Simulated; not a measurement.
## Does AlInAs2 in P-4m2 form from AlAs and InAs?

Plane-wave DFT with scalar-relativistic PAW potentials, cutoff 420 eV, Γ-centred meshes chosen by cell and gap, Gaussian smearing with energies taken to zero width. Every cell was relaxed (cell and atoms) in a run of its own, within the symmetry of its start. Functional: PBE.

The ternary relaxed to P-4m2, 4 atoms in the computed cell, a = 4.203 Å, c = 5.961 Å; sites (symmetry × multiplicity) Al -4m2 × 1, In -4m2 × 1, As 2mm. × 2.

Total energies hold large constants for each element; a whole number of eV per atom of each element is taken off below, which cancels in a balanced reaction.

| compound | lowest structure computed | structures tried | V (Å³/atom) | gap on mesh (eV) | E (eV per formula unit, common shift removed) |
| --- | --- | --- | --- | --- | --- |
| AlInAs2 | P-4m2 | 2 | 26.33 | 0.48 | -1.0211 |
| AlAs | F-43m | 7 | 23.49 | 1.50 | -0.6144 |
| InAs | F-43m | 5 | 29.62 | 0.00 | -0.4691 |

Q: Balance the reaction and work out its energy at 0 K.

A: The balance is AlAs + InAs → AlInAs2. ΔE = 0.062 eV per formula unit, 15.6 meV/atom, and the volume changes by -0.9 %. This form of the ternary lies above these binaries, so at 0 K it is at best metastable, by at least this much: a few tens of meV per atom are within reach of entropy at synthesis temperatures (k_BT is 86 meV at 1000 K), though mixing entropy favours a disordered solid solution, not this ordered cell. Against the elements it is bound by 0.35 eV/atom, 22 times the size of this reaction energy: the binaries together are bound more strongly still, and stability is decided by the small difference. A lower form of a binary that wasn't tried would raise the value, and a lower form of the ternary would lower it.

Timing: 6 timed runs behind this took 1.9 to 53 s of wall time each (median 16 s), on 1 to 4 threads of Intel Xeon 6975P-C (Granite Rapids) or Intel Xeon Platinum 8259CL (Skylake/Cascade Lake), where recorded. Launch command of the longest: `dft run input.yaml --threads 1 --pin off --max-ram 2560MiB --backend cpu --events-out ev --progress --plain --runs-dir out`. Some hosts were shared with other jobs. The program was a development build.
